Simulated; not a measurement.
CrSiTe3:

```
Te Cr Si
1.0
     3.41526    1.97180    7.25768
    -3.41526    1.97180    7.25768
     0.00000   -3.94360    7.25768
Te Cr Si
6 2 2
Cartesian
  1.2367 -1.8239 8.9892
  -2.1978 -0.1590 8.9892
  0.9612 1.9829 8.9892
  -0.9612 -1.9829 12.7838
  2.1978 0.1590 12.7838
  -1.2367 1.8239 12.7838
  0.0000 0.0000 14.5049
  0.0000 0.0000 7.2681
  0.0000 0.0000 1.1366
  0.0000 0.0000 20.6364
```

The cell is a database's computed one.

```yaml
Program: an electronic-structure code
Task: relaxation of cell and atoms
Functional: PBEsol
Potentials_or_basis: built-in PAW
Cutoff: "420 eV (not typed: the program's choice for these potentials)"
k_mesh: 5 × 5 × 5
Occupations: fermi-dirac, width 0.05 eV
Spin: collinear spin, ferromagnetic start
Starting_moments: "[0.0, 0.0, 0.0, 0.0, 0.0, 0.0, 3.0, 3.0, 0.0, 0.0] μB"
```

At the start: volume 29.32 Å³/atom.

**Question.** Where does the relaxation end?

**Answer.** It ends after 7 steps and the volume is 26.84 Å³/atom (-8.5 %); space group R-3 (No. 148, to 0.05 Å); moment 6.00 μB per cell.

The path:
| step | energy change (eV) | largest force (eV/Å) | volume (Å³) |
| --- | --- | --- | --- |
| 1 | 0.0000 | 0.3346 | 293.25 |
| 2 | -0.1364 | 0.0411 | 278.93 |
| 3 | -0.1551 | 0.0408 | 271.76 |
| 4 | -0.1591 | 0.0274 | 266.48 |
| 5 | -0.1591 | 0.1085 | 267.37 |
| 6 | -0.1596 | 0.0046 | 268.41 |
| 7 | -0.1559 | 0.0047 | 268.41 |

Final structure:
```yaml
crystal:
  lattice:
    - [3.37087, 1.94617, 6.81901]
    - [-3.37087, 1.94617, 6.81901]
    - [0.00000, -3.89235, 6.81901]
  atoms:
    - { symbol: Te, position: [0.44983, 0.07988, 0.71857] }
    - { symbol: Te, position: [0.07988, 0.71857, 0.44983] }
    - { symbol: Te, position: [0.71857, 0.44983, 0.07988] }
    - { symbol: Te, position: [0.28143, 0.55017, 0.92012] }
    - { symbol: Te, position: [0.92012, 0.28143, 0.55017] }
    - { symbol: Te, position: [0.55017, 0.92012, 0.28143] }
    - { symbol: Cr, position: [0.66567, 0.66567, 0.66567] }
    - { symbol: Cr, position: [0.33433, 0.33433, 0.33433] }
    - { symbol: Si, position: [0.05563, 0.05563, 0.05563] }
    - { symbol: Si, position: [0.94437, 0.94437, 0.94437] }
```

Caveat: the plane-wave basis is chosen anew once the cell has moved, so the energies of steps on either side of that aren't comparable; only a ferromagnetic start was run, and an antiferromagnetic order may lie lower in energy; the PAW data sets come from PBE, with cores solved anew for the run's functional, which leaves a small shift of forces and pressure.

Time and hardware: the PBEsol cell relaxation behind this (10 atoms in its input) took 61 s of wall time on 4 threads of AMD EPYC 9R45 (Zen 5), with a peak memory of 1.6 GiB. Launch command: `dft run input.yaml --threads 4 --pin off --max-ram 11264MiB --backend cpu --events-out ev --progress --plain --runs-dir out`. The host was shared, so the time is rough. The program was a development build.
